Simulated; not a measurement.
**CrCuSe2 (R3m): compressed by 5 % along [0.0, 0.0, -1.0] at fixed volume; spin–orbit coupling, moments along [001]**

These are results of DFT, PBE, PAW with the program's default frozen-core files, fully relativistic files with spin-orbit coupling, not measurements.

Command: `dft run input.yaml --threads 2 --pin off --max-ram 6144MiB --backend cpu --events-out ev --progress --plain --runs-dir out`

```yaml
crystal:
  lattice:
    - [1.8857482112, 1.0887372374, 6.1338333334]
    - [-1.8857482112, 1.0887372374, 6.1338333334]
    - [0.0, -2.1774744746, 6.1338333334]
  atoms:
    - { symbol: Cr, position: [0.0, 0.0, 0.0], spin: 2.8, spin_axis: [0.0, 0.0, -1.0] }
    - { symbol: Cu, position: [0.144, 0.144, 0.144] }
    - { symbol: Se, position: [0.261, 0.261, 0.261] }
    - { symbol: Se, position: [0.739, 0.739, 0.739] }
magnetization:
  noncollinear: true
  spin_orbit: true
kpoints:
  mp_grid: { grid: [7, 7, 7] }
scf:
  occupations: { method: fermi_dirac, width: 0.05 }
  convergence: { dr2_threshold: 1.0e-09 }
  max_iter: 120
  lower_state_search: "off"
hamiltonian:
  xc: pbe
  pseudopotentials: { kind: paw_fr }
output:
  eigenvalues: false
  hubbard: { sites: [{ species: Cr, l: d }, { species: Cu, l: d }] }
```

The program prints:

```
settings of this run that can trade accuracy for cost: output.eigenvalues: false. Do not mix this run's numbers with those of runs without the same settings; the input reference describes each key
basis.fft_grid_basis auto: the FFT boxes are laid along the combinations [[1, 0, -1], [0, 1, -1], [0, 0, 1]] of the cell's own vectors, 3.771, 3.771 and 6.509 Å long. The dense box has 27×27×45 points. Along the cell's own vectors, as sized, it would have 45×45×45, 2.78 times as many. Of the 3 symmetry operations that the crystal satisfies within crystal.symmetry.tolerance (time reversal apart; of …
Engine: dft
Pseudopotentials: kind: paw_fr
Pseudopotential: Cr, paw_fr, valence charge 14, recommended cutoff 420 eV (normal), Cr.paw#standard-fr
Pseudopotential: Cu, paw_fr, valence charge 19, recommended cutoff 420 eV (normal), Cu.paw#standard-fr
Pseudopotential: Se, paw_fr, valence charge 16, recommended cutoff 420 eV (normal), Se.paw#standard-fr
Functional definition: PBE
  parameter kappa = 0.804
  parameter beta = 0.06672455060314922
  exchange = pbe_x(kappa = kappa, mu = beta*pi^2/3)
  correlation = pbe_c(beta = beta)
Crystal: 4 atoms, lattice volume = 75.560 Å³
Basis set: ecut = 420 eV, 1479 PW (Γ), FFT grids on a1−a3, a2−a3, a3
Bands: 78, of which v1, the nominal top of the filled ones, is band 65 counted from 1 (64 counted from 0)
Symmetry: 3 space group operations + 3 with time reversal
Magnetic group: BNS 160.67 (UNI 1297), of the structure as read, at distance tolerance 4.2e-5 Å
k-points: 63 of 343 (time reversal used)
Projection manifold: j_resolved (fully-relativistic pseudo-atomic orbitals)
Non-local potential: Cr, projectors of the file, l = 0: 3, l = 1: 4, l = 2: 6, l = 3: 2
Non-local potential: Cu, projectors of the file, l = 0: 3, l = 1: 4, l = 2: 6, l = 3: 2
Non-local potential: Se, projectors of the file, l = 0: 2, l = 1: 4, l = 2: 6, l = 3: 2
PAW form: soft (Blöchl's): semilocal exchange-correlation on the pseudo side does not see the compensation charge
PAW one-centre angular grid: Cr, 590 points (default); XC on 64 Gauss nodes
PAW one-centre angular grid: Cu, 590 points (default); XC on 64 Gauss nodes
PAW one-centre angular grid: Se, 590 points (default); XC on 96 Gauss nodes
Initial density: superposition of atomic densities (chi_scale 0.1, normalization cell, long waves kept (reshape's long-wave potential 0.07 eV rms))
Starting moments: Σ|m| = 2.8 μB on 1 of 4 sites
Initial wavefunctions: pseudopotential atomic-orbital guess
Functional: x = pbe(κ = 0.804, μ = 0.2195149727645171), c = pbe(β = 0.06672455060314922)
SCF iter   1: F=—  HF=-20944.500384 eV  |F-HF|=—  |Δ(HF+E_count)|=         —  Δρ=1.96e-1  dr2=4.19e1  dr2_m=1.88e-1  ethr=3.10e-3  |M|=2.35e0 ∫|m|=2.72e0 μB  |m|>n=0.0e0 m-floor=0.0e0 τ_xc=8.3e-13 mc-row=0.0e0  β_m=0.30  ⟨swp⟩=7.1  Hψ=21924  notcnv=0  defer=15
preconditioner: auto → Kerker (q_TF=auto, 2.661 Å⁻¹)  [metal: Δε(μ)=0.006 eV  Ē_g=7.022 eV  σ=0.050 eV  W_gap=0.03  n_scr=28 (ndim 8)  ℏωp=23.0 eV  f_vac=0.046  D(μ)=3.76/eV (n_scr^D=28)]
spin=Noncollinear: Kerker preconditioning applied to the charge; magnetization (m_x, m_y, m_z) channels mix plain (no charge-response kernel on spin).
SCF iter   2: F=—  HF=-20944.621767 eV  |F-HF|=—  |Δ(HF+E_count)|=   1.21e-1  Δρ=1.23e-1  dr2=7.82e0  dr2_m=2.31e-1  ethr=3.10e-3  |M|=2.91e0 ∫|m|=3.07e0 μB  |m|>n=0.0e0 m-floor=0.0e0 τ_xc=6.8e-4 mc-row=0.0e0  β_m=1.00  ⟨swp⟩=3.0  Hψ=11220  notcnv=0  defer=163
SCF iter   3: F=—  HF=-20943.303884 eV  |F-HF|=—  |Δ(HF+E_count)|=    1.32e0  Δρ=4.30e-2  dr2=1.06e0  dr2_m=5.29e-2  ethr=3.10e-3  |M|=2.99e0 ∫|m|=3.30e0 μB  |m|>n=0.0e0 m-floor=0.0e0 τ_xc=9.1e-4 mc-row=0.0e0  β_m=1.00  ⟨swp⟩=2.5  Hψ=10697  notcnv=0  defer=218
SCF iter   4: F=—  HF=-20943.512053 eV  |F-HF|=—  |Δ(HF+E_count)|=   2.08e-1  Δρ=7.56e-2  dr2=5.20e0  dr2_m=8.69e-2  ethr=1.63e-3  |M|=2.98e0 ∫|m|=3.47e0 μB  |m|>n=0.0e0 m-floor=0.0e0 τ_xc=1.4e-3 mc-row=0.0e0  β_m=1.00  ⟨swp⟩=3.0  Hψ=10885  notcnv=0  defer=211
SCF iter   5: F=—  HF=-20943.093558 eV  |F-HF|=—  |Δ(HF+E_count)|=   4.18e-1  Δρ=7.87e-3  dr2=5.32e-2  dr2_m=7.02e-3  ethr=1.63e-3  |M|=3.00e0 ∫|m|=3.42e0 μB  |m|>n=0.0e0 m-floor=0.0e0 τ_xc=1.8e-3 mc-row=0.0e0  β_m=1.00  ⟨swp⟩=2.4  Hψ=6794  notcnv=0  defer=211
SCF iter   6: F=—  HF=-20943.118589 eV  |F-HF|=—  |Δ(HF+E_count)|=   2.50e-2  Δρ=7.60e-3  dr2=5.66e-2  dr2_m=7.26e-4  ethr=8.19e-5  |M|=3.00e0 ∫|m|=3.45e0 μB  |m|>n=0.0e0 m-floor=0.0e0 τ_xc=2.2e-3 mc-row=0.0e0  β_m=0.30  ⟨swp⟩=2.1  Hψ=7724  notcnv=0  defer=242
Mixer restart at iter 6: flushing history
spin-set hold released at iteration 6 (site moments contracting): the magnetisation degrees of freedom join the quasi-Newton model from the next iteration; the mixer history was flushed
SCF iter   7: F=—  HF=-20943.123190 eV  |F-HF|=—  |Δ(HF+E_count)|=   4.60e-3  Δρ=5.85e-3  dr2=2.97e-2  dr2_m=2.64e-4  ethr=8.19e-5  |M|=3.00e0 ∫|m|=3.43e0 μB  |m|>n=0.0e0 m-floor=0.0e0 τ_xc=2.4e-3 mc-row=0.0e0  β_m=0.33  ⟨swp⟩=2.0  Hψ=6560  notcnv=0  defer=242
SCF iter   8: F=—  HF=-20943.127617 eV  |F-HF|=—  |Δ(HF+E_count)|=   4.43e-3  Δρ=2.58e-3  dr2=1.35e-2  dr2_m=4.86e-5  ethr=4.57e-5  |M|=3.00e0 ∫|m|=3.44e0 μB  |m|>n=0.0e0 m-floor=0.0e0 τ_xc=2.6e-3 mc-row=0.0e0  β_m=0.34  ⟨swp⟩=2.0  Hψ=6088  notcnv=0  defer=242
SCF iter   9: F=—  HF=-20943.131980 eV  |F-HF|=—  |Δ(HF+E_count)|=   4.36e-3  Δρ=1.67e-3  dr2=7.42e-3  dr2_m=1.99e-5  ethr=2.08e-5  |M|=3.00e0 ∫|m|=3.43e0 μB  |m|>n=0.0e0 m-floor=0.0e0 τ_xc=2.9e-3 mc-row=0.0e0  β_m=0.60  ⟨swp⟩=2.0  Hψ=5808  notcnv=0  defer=245
SCF iter  10: F=—  HF=-20943.132727 eV  |F-HF|=—  |Δ(HF+E_count)|=   7.47e-4  Δρ=2.43e-3  dr2=4.99e-3  dr2_m=1.36e-5  ethr=1.14e-5  |M|=3.00e0 ∫|m|=3.42e0 μB  |m|>n=0.0e0 m-floor=0.0e0 τ_xc=3.2e-3 mc-row=0.0e0  β_m=0.57  ⟨swp⟩=2.0  Hψ=6423  notcnv=0  defer=245
SCF iter  11: F=—  HF=-20943.132547 eV  |F-HF|=—  |Δ(HF+E_count)|=   1.81e-4  Δρ=4.95e-4  dr2=4.30e-4  dr2_m=2.41e-6  ethr=7.68e-6  |M|=3.00e0 ∫|m|=3.42e0 μB  |m|>n=0.0e0 m-floor=0.0e0 τ_xc=3.2e-3 mc-row=0.0e0  β_m=0.74  ⟨swp⟩=2.0  Hψ=6543  notcnv=0  defer=245
SCF iter  12: F=—  HF=-20943.132623 eV  |F-HF|=—  |Δ(HF+E_count)|=   7.57e-5  Δρ=2.90e-4  dr2=6.28e-5  dr2_m=3.76e-7  ethr=6.62e-7  |M|=3.00e0 ∫|m|=3.42e0 μB  |m|>n=0.0e0 m-floor=0.0e0 τ_xc=3.2e-3 mc-row=0.0e0  β_m=0.87  ⟨swp⟩=2.0  Hψ=6252  notcnv=0  defer=245
SCF iter  13: F=—  HF=-20943.132646 eV  |F-HF|=—  |Δ(HF+E_count)|=   2.39e-5  Δρ=2.22e-4  dr2=2.69e-5  dr2_m=5.38e-7  ethr=9.67e-8  |M|=3.00e0 ∫|m|=3.42e0 μB  |m|>n=0.0e0 m-floor=0.0e0 τ_xc=3.2e-3 mc-row=0.0e0  β_m=0.93  ⟨swp⟩=2.0  Hψ=8124  notcnv=0  defer=245
SCF iter  14: F=—  HF=-20943.132645 eV  |F-HF|=—  |Δ(HF+E_count)|=   1.23e-6  Δρ=4.77e-5  dr2=1.92e-6  dr2_m=1.89e-7  ethr=4.14e-8  |M|=3.00e0 ∫|m|=3.42e0 μB  |m|>n=0.0e0 m-floor=0.0e0 τ_xc=3.1e-3 mc-row=0.0e0  β_m=0.81  ⟨swp⟩=2.0  Hψ=8084  notcnv=0  defer=245
SCF iter  15: F=—  HF=-20943.132646 eV  |F-HF|=—  |Δ(HF+E_count)|=   6.04e-7  Δρ=3.48e-5  dr2=9.40e-7  dr2_m=4.59e-8  ethr=2.96e-9  |M|=3.00e0 ∫|m|=3.42e0 μB  |m|>n=0.0e0 m-floor=0.0e0 τ_xc=3.1e-3 mc-row=0.0e0  β_m=0.91  ⟨swp⟩=2.0  Hψ=8592  notcnv=0  defer=245
SCF iter  16: F=—  HF=-20943.132646 eV  |F-HF|=—  |Δ(HF+E_count)|=   3.75e-7  Δρ=3.36e-5  dr2=9.99e-7  dr2_m=2.53e-8  ethr=1.45e-9  |M|=3.00e0 ∫|m|=3.42e0 μB  |m|>n=0.0e0 m-floor=0.0e0 τ_xc=3.1e-3 mc-row=0.0e0  β_m=0.77  ⟨swp⟩=2.0  Hψ=6328  notcnv=0  defer=245
SCF iter  17: F=—  HF=-20943.132646 eV  |F-HF|=—  |Δ(HF+E_count)|=   1.20e-7  Δρ=5.41e-5  dr2=2.06e-6  dr2_m=1.89e-8  ethr=1.45e-9  |M|=3.00e0 ∫|m|=3.42e0 μB  |m|>n=0.0e0 m-floor=0.0e0 τ_xc=3.1e-3 mc-row=0.0e0  β_m=0.55  ⟨swp⟩=2.0  Hψ=6907  notcnv=0  defer=245
SCF iter  18: F=—  HF=-20943.132646 eV  |F-HF|=—  |Δ(HF+E_count)|=   2.02e-7  Δρ=3.99e-6  dr2=2.37e-8  dr2_m=1.86e-9  ethr=1.45e-9  |M|=3.00e0 ∫|m|=3.42e0 μB  |m|>n=0.0e0 m-floor=0.0e0 τ_xc=3.1e-3 mc-row=0.0e0  β_m=0.78  ⟨swp⟩=2.0  Hψ=5911  notcnv=0  defer=245
SCF iter  19: F=—  HF=-20943.132646 eV  |F-HF|=—  |Δ(HF+E_count)|=   3.54e-9  Δρ=1.36e-6  dr2=5.67e-9  dr2_m=2.95e-10  ethr=3.65e-11  |M|=3.00e0 ∫|m|=3.42e0 μB  |m|>n=0.0e0 m-floor=0.0e0 τ_xc=3.1e-3 mc-row=0.0e0  β_m=0.89  ⟨swp⟩=2.0  Hψ=6225  notcnv=0  defer=245
SCF iter  20: F=-20943.132646 eV  HF=-20943.132646 eV  |F-HF|=2.73e-10  |Δ(HF+E_count)|=  4.69e-10  Δρ=6.16e-7  dr2=5.48e-10  dr2_m=4.36e-12  ethr=1.54e-12  |M|=3.00e0 ∫|m|=3.42e0 μB  |m|>n=0.0e0 m-floor=0.0e0 τ_xc=3.1e-3 mc-row=0.0e0  ⟨swp⟩=2.0  Hψ=12516  notcnv=0
SCF 1 converged in 20 iterations: F = -20943.132646 eV  dr2 = 5.48e-10
  greatest PAW one-centre occupation: 1.000 electrons in one spin orbital (limit 2), on the Cu atom at site 1 (counted from 0), in its partial waves of l = 0
SCF converged after 20 iterations
Magnetization: |M| = 3.0001 μB,  M = (-0.0000, -0.0000, -3.0001) μB
Absolute magnetization: 3.4274 μB (∫|m|, with the PAW one-centre terms)
  site 0: m = (-0.0000, -0.0000, -2.8248) μB, |m| = 2.8248 μB  (R = 1.05 Å)
  site 1: m = (+0.0000, +0.0000, +0.0040) μB, |m| = 0.0040 μB  (R = 0.89 Å)
  site 2: m = (-0.0000, +0.0000, +0.0679) μB, |m| = 0.0679 μB  (R = 0.89 Å)
  site 3: m = (+0.0000, +0.0000, +0.0380) μB, |m| = 0.0380 μB  (R = 1.05 Å)
Free energy (F): -20943.132646 eV
Harris-Foulkes:  -20943.132646 eV  (|F-HF|=2.73e-10)
Internal energy: -20943.128820 eV  (E = F + TS)
E sigma→0 (E₀):  -20943.130733 eV
Entropy (-TS):   -0.003826 eV (-0.956 meV/atom)
Fermi energy:    11.256678 eV
--- Per-component energies (eV) ---
  E_band       = -1406.860334
  E_kinetic    = 881.375802
  E_local      = -11499.227311  (includes V_loc(G=0)·N_el)
  E_nonlocal   = -710.719089
  E_hartree    = 5339.990903
  E_xc         = -436.450201
  E_vxc        = -488.533267  (∫ρ·V_xc dr)
  E_paw        = -6691.409516  (= ΣΔE_a)
  E_vpaw       = -269.737516  (= ΣTr[D̂ρ^β])
  E_aug_tail   = -0.000665  (compensation charges beyond the density's cutoff)
  E_ewald      = -7826.688744
  E_smearing   = -0.003826  (= −TS)
  E_closure    = 0.000000  (closes the sum)
  Σ components = -20943.132646   (vs F -20943.132646, Δ=0.00e0)
--- Occupation matrices: 2 shells (Löwdin-built; ε = 2.00e-2, provisional) ---
  Cr0 d_3D: site group C3v (3m)
  Cr0 d_3D spinor Tr n = 4.8741  λ = 0.090 0.092 0.122 0.291 0.293 0.532 0.536 0.961 0.978 0.979  [2× x2-y2 0.33 E1/2(0.50) | z2 1.00 E1/2(1.00) | 2× xz 0.33 E1/2(0.50) | 2× xz 0.33 E1/2(0.50) | 3× z2 0.33 E1/2(0.67)]
  Cu1 d_3D: site group C3v (3m)
  Cu1 d_3D spinor Tr n = 9.7868  λ = 0.952 0.965 0.971 0.973 0.981 0.982 0.990 0.991 0.991 0.991  [10× z2 0.20 E1/2(0.60)]
  Tr n, λ and their labels are of the run-group-symmetrised matrices; stabiliser: 6 of 12 elements of G0×{1,Θ} (closed), max defect 5.4e-15 at τ = 4.2e-3
settings of this run that can trade accuracy for cost: output.eigenvalues: false. Do not mix this run's numbers with those of runs without the same settings; the input reference describes each key
```

occupations.tsv:

```
# site	symbol	l	channel	k	occupation	cluster	real_ylm_label	real_ylm_weight	cubic_label	cubic_weight	pseudocubic_irrep	site_irrep	w_site_irrep	cell_site_irrep	w_cell_site_irrep
# site_irrep/w_site_irrep = the cluster's dominant irrep under the shell's site group (Mulliken, in the setting of the per-shell frame z, x; double-valued rows on a spinor block under rep=spin_orbital) and its weight, the cluster's purity; - without a site group
# cell_site_irrep/w_cell_site_irrep = the same under the site's group on the run's cell, the crystal's operations that keep its lattice, with its own per-shell comment where it differs; - as there, and where that group is no smaller or either group is refused
# basis = Löwdin-built
# labels = run-group-symmetrised matrices
# epsilon = 0.02 provisional = true under_converged = false
# stabiliser = 6/12 closed max_defect = 5.4148e-15 tolerance = 0.0042426
# site 0 Cr l=2_3D: orbit=0, site group C3v (3m), |G|=6, z=[0.000000, 0.000000, 1.000000], x=[0.866025, 0.500000, -0.000000], rep=spin_orbital
0	Cr	2_3D	spinor	0	0.089966	0	x2-y2	0.3267	x2-y2	0.3267	-	E1/2	0.5000	-	-
0	Cr	2_3D	spinor	1	0.091815	0	x2-y2	0.3267	x2-y2	0.3267	-	E1/2	0.5000	-	-
0	Cr	2_3D	spinor	2	0.121838	1	z2	0.9997	z2	0.9997	-	E1/2	1.0000	-	-
0	Cr	2_3D	spinor	3	0.291159	2	xz	0.3266	xz	0.3266	-	E1/2	0.5000	-	-
0	Cr	2_3D	spinor	4	0.293204	2	xz	0.3266	xz	0.3266	-	E1/2	0.5000	-	-
0	Cr	2_3D	spinor	5	0.531791	3	xz	0.3309	xz	0.3309	-	E1/2	0.5000	-	-
0	Cr	2_3D	spinor	6	0.536011	3	xz	0.3309	xz	0.3309	-	E1/2	0.5000	-	-
0	Cr	2_3D	spinor	7	0.961273	4	z2	0.3333	z2	0.3333	-	E1/2	0.6667	-	-
0	Cr	2_3D	spinor	8	0.978051	4	z2	0.3333	z2	0.3333	-	E1/2	0.6667	-	-
0	Cr	2_3D	spinor	9	0.979014	4	z2	0.3333	z2	0.3333	-	E1/2	0.6667	-	-
# Tr n = 4.874122
# site 1 Cu l=2_3D: orbit=1, site group C3v (3m), |G|=6, z=[0.000000, 0.000000, 1.000000], x=[0.866025, 0.500000, -0.000000], rep=spin_orbital
1	Cu	2_3D	spinor	0	0.951936	0	z2	0.2000	z2	0.2000	-	E1/2	0.6000	-	-
1	Cu	2_3D	spinor	1	0.965166	0	z2	0.2000	z2	0.2000	-	E1/2	0.6000	-	-
1	Cu	2_3D	spinor	2	0.971335	0	z2	0.2000	z2	0.2000	-	E1/2	0.6000	-	-
1	Cu	2_3D	spinor	3	0.972956	0	z2	0.2000	z2	0.2000	-	E1/2	0.6000	-	-
1	Cu	2_3D	spinor	4	0.980965	0	z2	0.2000	z2	0.2000	-	E1/2	0.6000	-	-
1	Cu	2_3D	spinor	5	0.982268	0	z2	0.2000	z2	0.2000	-	E1/2	0.6000	-	-
1	Cu	2_3D	spinor	6	0.989571	0	z2	0.2000	z2	0.2000	-	E1/2	0.6000	-	-
1	Cu	2_3D	spinor	7	0.990581	0	z2	0.2000	z2	0.2000	-	E1/2	0.6000	-	-
1	Cu	2_3D	spinor	8	0.990635	0	z2	0.2000	z2	0.2000	-	E1/2	0.6000	-	-
1	Cu	2_3D	spinor	9	0.991424	0	z2	0.2000	z2	0.2000	-	E1/2	0.6000	-	-
# Tr n = 9.786837
```

Site moments (μB): Cr1 (0.00, 0.00, -2.82); Cu2 (0.00, 0.00, 0.00); Se3 (0.00, 0.00, 0.07); Se4 (0.00, 0.00, 0.04). Cell moment 3.00 μB.

The runs typed with the search for lower states off end where their start leads. These are results for the start and cell typed. The real compound can order otherwise, in a larger cell, or not at all, since semilocal functionals without spin fluctuations often overstate magnetism; near a collapse of the moment, mesh and smearing move it by tens of per cent.

It took 2 min on 2 threads of Arm Neoverse V1, with other jobs on the host, peak memory 1.1 GiB.
